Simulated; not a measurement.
## SnS: convergence with k mesh

Input of the first run (k mesh 3 × 3 × 3); the others differ in this setting and in those tied to it:

The input input.yaml:

```yaml
crystal:
  lattice:
    - [0.0, 2.9, 2.9]
    - [2.9, 0.0, 2.9]
    - [2.9, 2.9, 0.0]
  atoms:
    - { symbol: Sn, position: [0.507172, 0.502909, 0.499691] }
    - { symbol: S, position: [-0.003728, 0.011865, -0.000681] }
hamiltonian:
  xc: pbe
  pseudopotentials: { kind: nc, accuracy: standard }
kpoints:
  mp_grid: { grid: [3, 3, 3] }
scf:
  occupations: { method: methfessel_paxton, width: 0.05 }
output:
  forces: true
  stress: true
  eigenvalues: true
```

Potentials or basis: PseudoDojo standard (PBE files).

Run with:

```console
$ dft run input.yaml --threads 2 --pin off --max-ram 5632MiB --backend cpu --events-out ev --progress --plain --runs-dir out
```

The cell isn't the ideal one: atoms moved at random, drawn with an rms of 0.05 Å.

Hardware: 2 threads of Arm Neoverse V1, with other jobs on the host.

| k mesh | energy less the tightest run, at zero smearing (meV/atom) | pressure (GPa) | largest force (eV/Å) | gap on the mesh (eV) | SCF cycles | CPU time (s) | peak memory (GiB) |
| --- | --- | --- | --- | --- | --- | --- | --- |
| 3 × 3 × 3 | -115.17 | -0.57 | 0.008 | 2.136 | 7 | 3 | 0.3 |
| 4 × 4 × 4 | -23.63 | -0.26 | 0.010 | 0.604 | 7 | 6.8 | 0.34 |
| 5 × 5 × 5 | -18.35 | 1.02 | 0.000 | 1.219 | 7 | 12 | 0.37 |
| 6 × 6 × 6 | -10.46 | 0.92 | 0.005 | 0.618 | 7 | 21 | 0.44 |
| 7 × 7 × 7 | -4.38 | 1.32 | 0.003 | 0.944 | 7 | 33 | 0.52 |
| 9 × 9 × 9 | -1.44 | 1.40 | 0.003 | 0.736 | 8 | 71 | 0.79 |
| 11 × 11 × 11 | -0.43 | 1.43 | 0.003 | 0.563 | 7 | 130 | 1.2 |
| 13 × 13 × 13 | 0.00 | 1.44 | 0.002 | 0.422 | 7 | 190 | 1.8 |

Against the tightest run, the energy stays within 1 meV/atom from 11 × 11 × 11 on; the pressure stays within 0.1 GPa from 9 × 9 × 9 on; the largest force stays within 0.005 eV/Å from 5 × 5 × 5 on. Not settled before the last step: the gap on the mesh (to 0.01 eV). Meshes of other sizes hit other points, so gaps and Fermi surfaces needn't settle smoothly. The tightest run that finished is the yardstick and may itself not be fully converged.

Caveat, for the tightest run too: odd divisions of the mesh miss points on the zone boundary, where band edges often lie, so the gap on the mesh can be too wide; spin-orbit coupling is left out, which moves the levels of the heavy elements.
